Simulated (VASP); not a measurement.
Write the native input for VASP 6.6.1 that does the following.

```yaml
Task: single point
Functional: PBE
Potentials_or_basis: VASP PAW PBE potentials, release 64 (Pt, V_sv)
Cutoff: 520 eV
k_mesh: 10 × 10 × 10
Occupations: fermi-dirac, width 0.05 eV
Spin: collinear spin, ferromagnetic start
Starting_moments: "[0.0, 0.0, 0.0, 2.0] μB"
Further_INCAR_settings: ALGO = Normal; EDIFF = 1e-07; NBANDS = 34
```

The structure of VPt3 lies in POSCAR:

```
VPt3
1.0
   -1.9305000000      1.9305000000      3.9120000000
    1.9305000000     -1.9305000000      3.9120000000
    1.9305000000      1.9305000000     -3.9120000000
Pt V
3 1
Direct
    0.2500000000      0.7500000000      0.5000000000
    0.7500000000      0.2500000000      0.5000000000
    0.5000000000      0.5000000000      0.0000000000
    0.0000000000      0.0000000000      0.0000000000
```

The input as run:

INCAR

```
  ALGO = Normal
  EDIFF = 1E-7
  ENCUT = 520
  GGA = PE
  ISIF = 2
  ISMEAR = -1
  ISPIN = 2
  LASPH = True
  LCHARG = False
  LMAXMIX = 4
  LORBIT = 11
  LREAL = False
  LWAVE = False
  MAGMOM = 0 0 0 2
  NBANDS = 34
  NELM = 100
  PREC = Accurate
  SIGMA = 0.05
```

KPOINTS

```
k-points
0
Gamma
  10 10 10
```

Potentials or basis: VASP PAW PBE potentials, release 64 (Pt, V_sv).

Run with:

```bash
$ cat potpaw_PBE.64/Pt/POTCAR potpaw_PBE.64/V_sv/POTCAR > POTCAR
$ mpirun -np 1 vasp_std > vasp.out
```

Results of the run:

```json
{
 "Pressure": "6.1 GPa",
 "Band gap on the k mesh": "none (metal or under the smearing width)",
 "Net moment": "0.00 μB per cell",
 "Valence electrons inside the program's atomic spheres": "Pt 9.43, 9.45; V 11.37"
}
```

It took 5.4 min on 1 thread of Intel(R) Xeon(R) Platinum 8559C (Emerald Rapids) (shared host), peak memory 0.45 GiB.
